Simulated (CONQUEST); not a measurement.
## SnS2 (Berndtite-2T): single point with PBE

SnS2 (Berndtite-2T):

```
Sn S
1.0
     3.63900    0.00000    0.00000
     0.00000    5.86800    0.00000
     0.00000    0.00000    6.30293
Sn S
2 4
Direct
  0.49345 0.00451 0.49508
  0.99345 0.00451 0.99508
  0.00239 0.74897 0.33016
  0.50239 0.74897 0.83016
  0.49968 0.24460 0.16807
  0.99968 0.24460 0.66807
```

The cell isn't the ideal one: atoms moved at random, drawn with an rms of 0.05 Å.

```
Program             : CONQUEST 1.3
Task                : single point
Functional          : PBE
Potentials or basis : PseudoDojo NC PBE, DZP, grid cutoff 120 Ha
k mesh              : 7 × 5 × 4
Occupations         : fermi-dirac, width 0.05 eV
Spin                : no spin polarisation
Solver              : diagonalisation
SCF tolerance       : 1e-06
```

```json
{"Pressure": "6.4 GPa", "Largest force": "1.118 eV/Å", "Band gap on the k mesh": "1.38 eV", "Mulliken charges": "Sn +0.86; S -0.41, -0.45 e"}
```

Forces in eV/Å, atoms in the order of the input:
```
Sn   0.209 -0.889  0.237
Sn   0.209 -0.889  0.237
S   -0.115 -0.209 -0.018
S   -0.115 -0.209 -0.018
S   -0.084  1.092 -0.222
S   -0.084  1.092 -0.222
```

Stress tensor (GPa, compression positive):
```
 6.43  0.12 -0.05
 0.12  5.95 -0.58
-0.05 -0.58  6.91
```

Run time: 34 s on 1 thread of AMD EPYC 9R45 96-Core Processor (Zen 5) (shared host), peak memory 0.76 GiB.

Caveat: Mulliken charges move with the basis; spin-orbit coupling is left out, which moves the levels of the heavy elements; an odd mesh through Γ misses points on the zone boundary, where band edges often lie; the basis of atomic orbitals isn't converged, which shifts pressures, moduli and gaps.
